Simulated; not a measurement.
Input and command of a calculation (plane waves; scalar-relativistic PAW potentials unless the input names others):

```yaml
crystal:
  lattice:
    - [0.0, 2.8064031974, 2.8064031974]
    - [2.8064031974, 0.0, 2.8064031974]
    - [2.8064031974, 2.8064031974, 0.0]
  atoms:
    - { symbol: ga, position: [0.0, 0.0, 0.0] }
    - { symbol: As, position: [0.25, 0.25, 0.25] }
basis:
  ecutwfc: 420
kpoints:
  mp_grid: { grid: [10, 10, 10] }
hamiltonian:
  xc: pbe
scf:
  occupations: { method: gaussian, width: 0.01 }
  max_iter: 50
output:
  forces: true
  eigenvalues: true
  stress: true
```

```bash
dft run input.yaml --threads 1 --pin off --max-ram 2560MiB --backend cpu --events-out ev --progress --plain --runs-dir out
```

Problem. What is wrong with this input?

Solution. The program refuses it, because of an unknown element (crystal.atoms[0].symbol: "Ga" → "ga"). With the sound run's settings it is accepted.

Abridged log:
```
Error: YAML parse error: error: line 7 column 17: `ga` is not an element symbol (H … Og, case-exact)
 --> <input>:7:17
  |
5 |     - [2.8064031974, 2.8064031974, 0.0]
6 |   atoms:
7 |     - { symbol: ga, position: [0.0, 0.0, 0.0] }
  |                 ^ `ga` is not an element symbol (H … Og, case-exact)
8 |     - { symbol: As, position: [0.25, 0.25, 0.25] }
9 | basis:
  |
```